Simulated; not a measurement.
**As2S3: Quadrupolar parameters**

The cell is a Materials Project structure (computed, not necessarily an observed phase) whose atoms were relaxed with PBE, the cell held.

```xyz
20
Lattice="5.8143 0.0000 0.0000 0.0141 8.9569 0.0000 2.4247 2.0611 10.1081" Properties=species:S:1:pos:R:3 pbc="T T T"
As    4.2436    6.3902    3.3115
As    4.0095    4.6278    6.7966
As    1.3867    7.7490    1.6850
As    6.8663    3.2691    8.4230
As    3.9622    3.2599    1.6991
As    4.2909    7.7582    8.4090
As    1.1153    1.9218    3.3410
As    7.1378    9.0962    6.7671
S     0.8091    0.9679    1.2719
S     7.4440   10.0501    8.8362
S     3.4041    8.3779    2.5301
S     4.8490    2.6402    7.5780
S     1.9630    3.9089    2.5689
S     6.2900    7.1092    7.5392
S     6.3065    7.2905    3.7475
S     1.9466    3.7276    6.3606
S     4.8667    2.8240    3.7639
S     3.3864    8.1941    6.3442
S     4.5502    5.4230    1.2470
S     3.7028    5.5951    8.8611
```

Atom numbers follow the list; atoms alike are taken as one site, whose name carries the number of the first.

All values are calculated (DFT, PBE, plane waves and PAW, scalar-relativistic, 420 eV cutoff, Γ-centred 5×3×3 k-points, Fermi–Dirac smearing 0.01 eV), not measured.

V_zz is the principal component of the electric field gradient with the largest magnitude, η = (V_xx − V_yy)/V_zz and C_Q = eQV_zz/h. Directions are in the Cartesian axes of the cell vectors above, for the atom listed; none is given where the gradient is under 0.02 or η is above 0.95.

Question: Give the quadrupolar parameters of the distinct sites.

Answer: 

```tsv
site	first atom	first shell	V_zz (10²¹ V/m²)	η	direction of V_zz (x, y, z)
As1	1	3 S at 2.29–2.30 Å	-16.18	0.06	-0.43 -0.53 0.73
As3	3	3 S at 2.28–2.29 Å	-16.73	0.05	0.15 0.65 0.75
As5	5	3 S at 2.27–2.30 Å	-16.85	0.07	-0.14 0.67 0.73
As7	7	3 S at 2.29–2.30 Å	-16.15	0.08	0.44 -0.53 0.72
S9	9	2 As at 2.29–2.30 Å, angle 102°	-18.69	0.54	0.96 0.21 -0.21
S11	11	2 As at 2.28–2.29 Å, angle 102°	-19.91	0.48	-0.39 0.15 0.91
S13	13	2 As at 2.27–2.29 Å, angle 102°	-19.91	0.48	0.40 0.14 0.91
S15	15	2 As at 2.29 Å, angle 105°	-18.75	0.56	-0.41 0.91 0.07
S17	17	2 As at 2.29–2.30 Å, angle 105°	-18.79	0.57	0.40 0.91 0.06
S19	19	2 As at 2.29–2.30 Å, angle 101°	-18.58	0.54	0.96 -0.22 0.20
```

At S9, S11, S13, S15, S17 and S19 V_zz stands upright on the plane of its two bonds (within 3°) in each case. At As1, As3, As5 and As7 V_zz stands upright on the plane through its three neighbours (within 7°) in each case.

The relaxation (8 steps) took 5.8 min of wall time (23 min of CPU time) and 2.2 GiB at its peak, on 4 threads of Arm Neoverse N1 (aarch64; 36 cores open to the job, memory cap 8.0 GiB, no GPU), a shared host with a load of 0.9 a core.
